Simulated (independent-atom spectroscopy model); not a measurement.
Y₄Sb₃: photoelectron survey

Material: Y₄Sb₃, density 6.46 g/cm³ (from a cell in the Crystallography Open Database). Peak areas are calculated for a homogeneous solid (computed cross sections, dipole angular factors, TPP-2M paths, tabulated binding energies of the elements, no chemical shifts). The TPP-2M gap parameter is set to 0, which shortens the paths if the solid is an insulator. Listed are full shells bound by more than 14 eV, with kinetic energy above 150 eV and area above 1 % of the strongest (a doublet is listed only if both partners pass the cuts on binding and kinetic energy, and then whole if its stronger partner passes 1 %); Auger lines and the 2s levels of N, O and F are left out, and shallow levels are bands in real solids.

Conditions: photon energy 1486.7 eV, 54.7° between source and analyser.

| binding energy (eV) | assignment | relative intensity |
| --- | --- | --- |
| 23.1 | Y 4p3/2 | 6.8 |
| 24.4 | Y 4p1/2 | 3.6 |
| 32.1 | Sb 4d5/2 | 15.8 |
| 33.3 | Sb 4d3/2 | 11.0 |
| 43.8 | Y 4s | 3.7 |
| 95.6 | Sb 4p | 23.7 |
| 153.2 | Sb 4s | 6.8 |
| 155.8 | Y 3d5/2 | 37.3 |
| 157.7 | Y 3d3/2 | 25.7 |
| 298.8 | Y 3p3/2 | 46.4 |
| 310.6 | Y 3p1/2 | 23.7 |
| 392.0 | Y 3s | 18.4 |
| 528.2 | Sb 3d5/2 | 100.0 |
| 537.5 | Sb 3d3/2 | 68.6 |
| 766.4 | Sb 3p3/2 | 49.8 |
| 812.7 | Sb 3p1/2 | 23.0 |
| 940.0 | Sb 3s | 14.2 |

Problem. How do the shares of the listed intensity compare with the atomic fractions?

Solution. Sb: 65.4 % of the intensity, 42.9 % of the atoms; Y: 34.6 % of the intensity, 57.1 % of the atoms. Subshell cross sections and mean free paths differ from peak to peak.
